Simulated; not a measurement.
# Cr (P6_3/mmc): settings compared

The runs below take Cr through relaxation of cell and atoms, single point, with BLYP+D4, PBE, PBE+D4.

Program: an electronic-structure code. These are calculated values, not measurements. Logs are shortened: lines on timing, memory, paths and dates and some standing lists are left out, and cuts for length are marked.

**1. The crystal as given**

The structure is hexagonal, space group P6_3/mmc (No. 194). Conventional cell: a = 2.714 Å, b = 2.714 Å, c = 4.410 Å, α = 90.00°, β = 90.00°, γ = 120.00°. Cr (site symmetry -6m2) is surrounded by 12 Cr at 2.71 Å.

This isn't the form of Cr at room conditions, which is bcc.

**2. Relaxation of cell and atoms, BLYP+D4, collinear spin, ferromagnetic start**

input.yaml reads:

```yaml
crystal:
  lattice:
    - [2.714, 0.0, 0.0]
    - [-1.357, 2.3503929459, 0.0]
    - [0.0, 0.0, 4.41]
  atoms:
    - { symbol: Cr, position: [0.6666666667, 0.3333333333, 0.75], spin: 3.0 }
    - { symbol: Cr, position: [0.3333333333, 0.6666666667, 0.25], spin: 3.0 }
hamiltonian:
  xc: blyp
  pseudopotentials: { kind: paw }
  dispersion: d4
magnetization:
  spin_polarized: true
kpoints:
  mp_grid: { grid: [11, 11, 6] }
scf:
  occupations: { method: fermi_dirac, width: 0.05 }
output:
  forces: true
  stress: true
  eigenvalues: true
relax:
  f_tol: 0.01
  max_steps: 40
  cell: { stress_tol: 0.05 }
```

Potentials or basis: built-in PAW.

Run with:

```bash
> dft run input.yaml --threads 2 --pin off --max-ram 5632MiB --backend cpu --events-out ev --progress --plain --runs-dir out
```

Output:

```text
Warning: RAYON_NUM_THREADS=2 ignored (pool sized by the plan → 2); use --threads N
Engine: dft, x86_64-unknown-linux-gnu
Pseudopotentials: kind: paw
Pseudopotential: Cr, paw, valence charge 14, recommended cutoff 420 eV (normal), Cr.paw
Functional definition: BLYP
  parameter beta = 0.0042
  parameter a = 0.04918
  parameter b = 0.132
  parameter c = 0.2533
  parameter d = 0.349
  exchange = b88_x(beta = beta)
  correlation = lyp_c(a = a, b = b, c = c, d = d)
Crystal: 2 atoms, lattice volume = 28.131 Å³
Basis set: ecut = 420 eV, 549 PW (Γ), exchange–correlation on 40×40×60 points (8 copies of the dense FFT grid, shifted against one another)
Bands: 21, of which v1, the nominal top of the filled ones, is band 14 counted from 1 (13 counted from 0)
Symmetry: 24 space group operations
Space group: P63/mmc (ITA 194), of the structure as read, at distance tolerance 3.0e-5 Å
Magnetic group: BNS 194.263 (UNI 1493), of the structure as read, at distance tolerance 3.0e-5 Å
k-points: 64 of 726
Non-local potential: Cr, projectors of the file, l = 0: 3, l = 1: 2, l = 2: 3, l = 3: 1
PAW form: soft (Blöchl's): semilocal exchange-correlation on the pseudo side does not see the compensation charge
PAW frozen core: Cr, regenerated for the run's functional, and the local potential with it (the file was generated under x = pbe(κ = 0.804, μ = 0.2195149727645171), c = pbe(β = 0.06672455060314922))
PAW one-centre angular grid: Cr, 590 points (default); XC on 64 Gauss nodes
Initial density: superposition of atomic densities (chi_scale 0.1, normalization cell)
Starting moments: Σ|m| = 6 μB on 2 of 2 sites
Initial wavefunctions: pseudopotential atomic-orbital guess
Functional: x = b88, c = lyp
SCF iter   1: F=—  HF=-6770.662667 eV  |F-HF|=—  |Δ(HF+E_count)|=         —  Δρ=1.35e-1 (↑1.35e-1 ↓4.72e-2)  dr2=6.79e0  dr2_m=9.08e-1  M=4.215 μB ∫|m|=4.216 μB  β_m=0.30  ethr=3.10e-3  ⟨swp⟩=3.5  Hψ=9455  notcnv=0
Mixer restart at iter 1: flushing history
preconditioner: auto → none  [metal: Δε(μ)=0.011 eV  Ē_g=5.932 eV  σ=0.050 eV  W_gap=0.05  n_scr=8 (ndim 8)  ℏωp=24.3 eV  f_vac=0.000  D(μ)=1.94/eV (n_scr^D=22)  sad-step TF]
SCF iter   2: F=—  HF=-6769.408565 eV  |F-HF|=—  |Δ(HF+E_count)|=    1.25e0  Δρ=7.45e-2 (↑7.45e-2 ↓3.06e-2)  dr2=2.08e0  dr2_m=3.50e-1  M=4.187 μB ∫|m|=4.189 μB  β_m=0.47  ethr=3.10e-3  ⟨swp⟩=2.7  Hψ=6102  notcnv=0  defer=81
SCF iter   3: F=—  HF=-6769.136561 eV  |F-HF|=—  |Δ(HF+E_count)|=   2.72e-1  Δρ=1.94e-2 (↑1.94e-2 ↓1.77e-2)  dr2=5.75e-2  dr2_m=6.78e-2  M=3.929 μB ∫|m|=3.934 μB  β_m=0.70  ethr=3.10e-3  ⟨swp⟩=3.0  Hψ=5300  notcnv=0  defer=81
SCF iter   4: F=—  HF=-6769.849648 eV  |F-HF|=—  |Δ(HF+E_count)|=         —  Δρ=8.98e-2 (↑8.98e-2 ↓7.45e-2)  dr2=6.51e-2  dr2_m=1.73e0  M=1.851 μB ∫|m|=1.863 μB  β_m=1.00  ethr=2.05e-4  ⟨swp⟩=2.0  Hψ=5946  notcnv=0  defer=81
Mixer restart at iter 4: flushing history
SCF iter   5: F=—  HF=-6769.578684 eV  |F-HF|=—  |Δ(HF+E_count)|=   2.71e-1  Δρ=2.40e-2 (↑2.40e-2 ↓1.74e-2)  dr2=3.54e-1  dr2_m=3.80e-3  M=1.943 μB ∫|m|=1.947 μB  β_m=0.70  ethr=1.79e-4  ⟨swp⟩=2.7  Hψ=5899  notcnv=0  defer=81
SCF iter   6: F=—  HF=-6769.684072 eV  |F-HF|=—  |Δ(HF+E_count)|=   1.05e-1  Δρ=4.89e-2 (↑4.89e-2 ↓1.04e-2)  dr2=5.78e-1  dr2_m=1.42e-1  M=1.408 μB ∫|m|=1.413 μB  β_m=0.36  ethr=1.79e-4  ⟨swp⟩=3.0  Hψ=6955  notcnv=0  defer=56
SCF iter   7: F=—  HF=-6769.496846 eV  |F-HF|=—  |Δ(HF+E_count)|=   1.87e-1  Δρ=2.08e-2 (↑2.08e-2 ↓6.42e-3)  dr2=5.45e-2  dr2_m=4.39e-2  M=1.554 μB ∫|m|=1.557 μB  β_m=0.65  ethr=1.79e-4  ⟨swp⟩=2.1  Hψ=5771  notcnv=0  defer=83
SCF iter   8: F=-6769.473223 eV  HF=-6769.473894 eV  |F-HF|=6.71e-4  |Δ(HF+E_count)|=   2.30e-2  Δρ=4.24e-3 (↑4.24e-3 ↓3.32e-3)  dr2=2.23e-4  dr2_m=3.67e-3  M=1.504 μB ∫|m|=1.507 μB  β_m=0.88  ethr=1.79e-4  ⟨swp⟩=2.5  Hψ=5035  notcnv=0  defer=87
SCF iter   9: F=-6769.473649 eV  HF=-6769.473645 eV  |F-HF|=4.54e-6  |Δ(HF+E_count)|=   2.49e-4  Δρ=3.35e-4 (↑3.35e-4 ↓2.47e-4)  dr2=4.14e-6  dr2_m=2.01e-5  M=1.397 μB ∫|m|=1.399 μB  β_m=0.94  ethr=7.96e-7  ⟨swp⟩=2.1  Hψ=4243  notcnv=0  defer=87
[... 131 lines left out ...]
SCF iter   5: F=—  HF=-6770.093899 eV  |F-HF|=—  |Δ(HF+E_count)|=   8.65e-8  Δρ=1.25e-6 (↑9.99e-7 ↓1.25e-6)  dr2=9.66e-10  dr2_m=9.04e-12  M=0.000 μB ∫|m|=0.000 μB  β_m=0.89  ethr=9.29e-11  ⟨swp⟩=2.1  Hψ=4110  notcnv=0
SCF iter   6: F=-6770.093899 eV  HF=-6770.093899 eV  |F-HF|=2.28e-9  |Δ(HF+E_count)|=   7.45e-9  Δρ=2.04e-6 (↑1.81e-6 ↓2.04e-6)  dr2=2.87e-9  dr2_m=4.54e-12  M=0.000 μB ∫|m|=0.000 μB  ethr=3.45e-12  ⟨swp⟩=1.0  Hψ=6651  notcnv=0
the starting moments were not kept: the SCF closed with an absolute magnetisation of 3.4e-6 μB, where they sum to 6 μB in size (2 sites). That is at most 0.1 of that sum. Measured as dr2_m measures the in/out step, that magnetisation stands 5.5e-12 eV from none, at or under the dr2_threshold of 2.4e-8 eV: it is no larger than a step whose dr2_m would equal this threshold.
SCF 8 converged in 6 iterations: F = -6770.093899 eV  dr2 = 2.87e-9
relax step   8: F+E_penalty+E_count = -6770.09389912 eV  Δ(F+E_penalty+E_count) = -5.691e-6 eV  max|allowed force component| = 6.939e-18 eV/Å  Δτ_max = 0.0000 Å  P = -0.001 GPa  Ω = 23.463 Å³  energy of the carried Pulay correction = +3.316e-6 eV  (6 SCF iters, dr2 threshold 2.43e-8 eV, accepted)
iter 1 solved again at ethr=2.95e-10 eV; its pass at ethr=3.10e-3 eV (dr2=8.25e-8 eV) is discarded
SCF iter   1: F=—  HF=-6770.093902 eV  |F-HF|=—  |Δ(HF+E_count)|=         —  Δρ=9.88e-7 (↑6.66e-7 ↓9.88e-7)  dr2=4.79e-10  dr2_m=8.27e-12  M=0.000 μB ∫|m|=0.000 μB  β_m=0.65  ethr=2.95e-10  ⟨swp⟩=3.2  Hψ=17976  notcnv=0
SCF iter   2: F=—  HF=-6770.093902 eV  |F-HF|=—  |Δ(HF+E_count)|=   1.41e-9  Δρ=4.75e-7 (↑4.75e-7 ↓3.43e-7)  dr2=6.30e-11  dr2_m=2.40e-12  M=0.000 μB ∫|m|=0.000 μB  β_m=0.40  ethr=1.71e-12  ⟨swp⟩=2.0  Hψ=4544  notcnv=0
SCF iter   3: F=—  HF=-6770.093902 eV  |F-HF|=—  |Δ(HF+E_count)|=  8.19e-12  Δρ=2.87e-7 (↑1.55e-7 ↓2.87e-7)  dr2=2.98e-11  dr2_m=2.58e-12  M=0.000 μB ∫|m|=0.000 μB  β_m=0.70  ethr=1.00e-12  ⟨swp⟩=2.2  Hψ=3534  notcnv=0
SCF iter   4: F=—  HF=-6770.093902 eV  |F-HF|=—  |Δ(HF+E_count)|=  6.44e-10  Δρ=4.39e-8 (↑4.39e-8 ↓3.19e-8)  dr2=8.13e-13  dr2_m=4.81e-14  M=-0.000 μB ∫|m|=0.000 μB  β_m=0.69  ethr=1.00e-12  ⟨swp⟩=2.0  Hψ=3410  notcnv=0
SCF iter   5: F=-6770.093902 eV  HF=-6770.093902 eV  |F-HF|=1.82e-12  |Δ(HF+E_count)|=  2.18e-11  Δρ=5.28e-8 (↑5.28e-8 ↓3.88e-8)  dr2=1.66e-12  dr2_m=1.46e-14  M=-0.000 μB ∫|m|=0.000 μB  ethr=1.00e-12  ⟨swp⟩=3.0  Hψ=8467  notcnv=0
the starting moments were not kept: the SCF closed with an absolute magnetisation of 1.9e-7 μB, where they sum to 6 μB in size (2 sites). That is at most 0.1 of that sum. Measured as dr2_m measures the in/out step, that magnetisation stands 1.9e-14 eV from none, at or under the dr2_threshold of 2.0e-11 eV: it is no larger than a step whose dr2_m would equal this threshold.
SCF 9 converged in 5 iterations: F = -6770.093902 eV  dr2 = 1.66e-12
relax step   9: F+E_penalty+E_count = -6770.09390152 eV  Δ(F+E_penalty+E_count) = -2.397e-6 eV  max|allowed force component| = 1.041e-17 eV/Å  Δτ_max = 0.0000 Å  P = -0.001 GPa  Ω = 23.463 Å³  stress off target by 7.67e-4 GPa  SCF on the basis re-selected at this cell (its energy is not comparable with the rows above)  (5 SCF iters)
basis re-selected at this cell: Δ(F+E_penalty+E_count) = -2.397e-6 eV, ΔP = +0.000 GPa vs the last step (what re-selecting the basis moved, of the pressure what is left beyond the Pulay correction that the steps carried, after the strain that the cell walked since its last selection, with what the two solves' SCF thresholds leave and, on support functions, any second-order correction that the steps lacked; it is no measure of the basis error at this ecutwfc). This SCF's stress stands 7.67e-4 GPa from its target on what of the cell is left free (relax.cell.stress_tol is 5.00e-2 GPa) and its largest allowed force component is 1.04e-17 eV/Å (relax.f_tol is 1.00e-2 eV/Å): within both
SCF converged after 5 iterations
Magnetization: -0.0000 μB (14.0000 up, 14.0000 down)
Absolute magnetization: 0.0000 μB (∫|ρ↑−ρ↓|, with the PAW one-centre terms)
Spin contamination: 0.0000 ħ² per cell (⟨S²⟩ above its minimum at these occupations)
Per-site moments (μB) at R_I (Å): [(-9.042008423086084e-8, 1.0170312669140027), (-9.042008440049795e-8, 1.0170312669140027)]
Free energy (F): -6770.093902 eV
Harris-Foulkes:  -6770.093902 eV  (|F-HF|=1.82e-12)
Internal energy: -6770.072568 eV  (E = F + TS)
E sigma→0 (E₀):  -6770.083235 eV
Entropy (-TS):   -0.021334 eV (-10.667 meV/atom)
Fermi energy:    19.416490 eV
--- Per-component energies (eV) ---
  E_band       = -279.259538
  E_kinetic    = 689.536958
  E_local      = -2403.102991  (includes V_loc(G=0)·N_el)
  E_nonlocal   = 159.524220
  E_hartree    = 1053.646992
  E_xc         = -276.433835
  E_vxc        = -351.823457  (∫ρ·V_xc dr)
  E_paw        = -2409.830849  (= ΣΔE_a)
  E_vpaw       = -480.688974  (= ΣTr[D̂ρ^β])
  E_aug_tail   = 0.000804  (compensation charges beyond the density's cutoff)
  E_ewald      = -3581.735978
  E_disp       = -1.707470  (pairwise vdW)
  E_core_change = 0.029581  (= ΣΔE_core)
  E_smearing   = -0.021334  (= −TS)
  E_closure    = -0.000000  (closes the sum)
  Σ components = -6770.093902   (vs F -6770.093902, Δ=0.00e0)
--- Forces (eV/Å), atoms counted from 1 ---
  atom   1  Cr    -0.00000000    -0.00000000     0.00000000
  atom   2  Cr     0.00000000     0.00000000    -0.00000000
  max |Σ_I F_I| component: 2.31e-18 eV/Å
--- Stress (GPa, compression-positive) ---
       -0.000767       0.000000      -0.000000
        0.000000      -0.000767       0.000000
       -0.000000       0.000000      -0.000097
  P = ⅓ Tr σ = -0.0005 GPa (-0.005 kbar)
--- Band table (eV; the first three rows and the last of 128) ---
  k-point 0 ↑: bands = ["-52.0158", "-51.8934", "-23.7713", "-23.0830", "-22.8737", "-22.8737", "-22.8104", "-22.8104", "11.9435", "15.2898", "18.0222", "19.0196", "19.0196", "19.2962", "19.3383", "19.3383", "20.5249", "20.5249", "21.6243", "21.6243", "27.5086"]
  k-point 1 ↑: bands = ["-52.0077", "-51.9017", "-23.7264", "-23.1304", "-22.8694", "-22.8694", "-22.8147", "-22.8147", "12.1897", "15.1990", "17.9516", "18.7800", "19.0023", "19.0023", "19.2863", "19.2863", "20.6414", "20.6414", "21.5875", "21.5875", "28.4595"]
  k-point 2 ↑: bands = ["-51.9854", "-51.9243", "-23.6029", "-23.2589", "-22.8579", "-22.8579", "-22.8263", "-22.8263", "12.8842", "14.7655", "17.7891", "17.9816", "18.9947", "18.9947", "19.1659", "19.1659", "20.9186", "20.9186", "21.4596", "21.4596", "30.6846"]
  k-point 63 ↓: bands = ["-51.7539", "-51.7539", "-23.6194", "-23.6194", "-23.4195", "-23.4195", "-23.1680", "-23.1680", "16.7564", "16.7564", "17.5042", "17.5042", "18.2832", "18.2832", "19.8253", "19.8253", "21.6124", "21.6124", "27.2649", "27.2649", "29.9080"]
--- Relaxed structure (7 steps of the walk, 7 accepted, 2 SCFs on fresh bases) ---
  F+E_penalty+E_count = -6770.09390152 eV   max|allowed force component| = 1.041e-17 eV/Å   (the final SCF, on the basis selected at the relaxed cell)
  cell:  # Å, volume = 23.4627 Å³
    - [2.4655303440339464, 0.0, 0.0]
    - [-1.2327651720169732, 2.135211911734784, 0.0]
    - [0.0, 0.0, 4.456833973553737]
  atoms:
    - { symbol: Cr, position: [0.6666666666666666, 0.33333333333333337, 0.75] }
    - { symbol: Cr, position: [0.33333333333333337, 0.6666666666666667, 0.25] }
```

Wall time 52 s (2 threads of Intel Xeon at 2.50GHz (Skylake/Cascade Lake), shared host); peak memory 0.39 GiB.

What came out:

| Item | Value |
| --- | --- |
| Free energy | -6770.0939 eV |
| Relaxed volume | 11.73 Å³/atom |
| Relaxed cell | a = 2.466 Å, b = 2.466 Å, c = 4.457 Å, α = 90.00°, β = 90.00°, γ = 120.00° |
| Space group after relaxing (to 0.05 Å) | P6_3/mmc (No. 194) |
| Energy gained by relaxing | 310.1 meV/atom |
| Ionic steps | 9 |
| Pressure after relaxing | 0.0 GPa |
| Band gap on the k mesh | none (metal or under the smearing width) |
| Net moment | 0.00 μB per cell |
| Absolute moment | 0.00 μB per cell |

Step by step:
```csv
step,energy change (eV),largest force (eV/Å),volume (Å³)
1,0.0000,0.0000,28.13
2,-0.4924,0.0000,24.55
3,-0.5760,0.0000,22.39
4,-0.6133,0.0000,23.26
5,-0.6213,0.0000,23.44
6,-0.6213,0.0000,23.47
7,-0.6202,0.0000,23.47
8,-0.6202,0.0000,23.46
9,-0.6202,0.0000,23.46
```

Final structure:
```xyz
2
Lattice="2.4655 0.0000 0.0000 -1.2328 2.1352 0.0000 0.0000 0.0000 4.4568" Properties=species:S:1:pos:R:3 pbc="T T T"
Cr    1.2328    0.7117    3.3426
Cr    0.0000    1.4235    1.1142
```

Caveat: the volume moved by over 15 %; the starting moments collapsed, and a magnetic state may lie lower; the plane-wave basis is chosen anew once the cell has moved, so the energies of steps on either side of that aren't comparable; the volume moved by -17 % from the deposited cell, more than functionals usually miss; pairwise dispersion overbinds metals, which lowers pressure and volume; the PAW data sets come from PBE, with cores solved anew for the run's functional, which leaves a small shift of forces and pressure; the starting moments weren't kept.

[end of part 1 of 2]
